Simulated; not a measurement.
# Polymorphs of TaV2

Level of theory: DFT PBE, scalar-relativistic, plane waves, PAW. Settings: cutoff 420 eV, Γ-centred meshes no coarser than 0.19 Å⁻¹ for metals and 0.3 Å⁻¹ for insulators (2π included), Gaussian smearing.

Temperature and zero-point effects are left out. Larger cells and other orderings weren't all tried, so the list isn't exhaustive. The k mesh leaves about 4 meV/atom of noise in metals. Spin–orbit coupling is left out. No run with spin kept a moment.

| # | started from | space group | atoms | V (Å³/atom) | ΔE (meV/atom) | gap on mesh (eV) |
| --- | --- | --- | --- | --- | --- | --- |
| 1 | database cell | Fd-3m (No. 227) | 6 | 15.1 | 0 | 0.00 |
| 2 | sites of a reported Ti2Pd cell | I4/mmm (No. 139) | 3 | 15.1 | 129 | 0.00 |

The lowest structure: Space group Fd-3m (No. 227), cubic, a = 7.133 Å. Ta has 12 V at 2.96 Å and 4 Ta at 3.09 Å; V is coordinated by 6 V at 2.52 Å and 6 Ta at 2.96 Å. Its energy against the elements is -0.11 eV/atom. Energies over the elements count from the lowest elemental structures computed at the same level, with no empirical corrections.

```
Ta V
1.0
     0.00000    3.56640    3.56640
     3.56640    0.00000    3.56640
     3.56640    3.56640    0.00000
Ta V
2 4
Direct
  0.00000 0.00000 0.00000
  0.25000 0.25000 0.25000
  0.62500 0.62500 0.62500
  0.12500 0.62500 0.62500
  0.62500 0.62500 0.12500
  0.62500 0.12500 0.62500
```

The second: Space group I4/mmm (No. 139), tetragonal, a = 3.095 Å, c = 9.460 Å. Around Ta lie 8 V at 2.76 Å, 2 V at 3.05 Å and 4 Ta at 3.09 Å; V has 4 V at 2.58 Å, 4 Ta at 2.76 Å, 1 Ta at 3.05 Å, 4 V at 3.09 Å and 1 V at 3.36 Å.

Run times: 7 of the runs behind this took 4.7 s to 6.6 min of wall time each (median 82 s), on 1 to 4 threads of various Arm Neoverse and Intel Xeon processors (where recorded). Some hosts were shared, so the times are rough. The program was a development build.
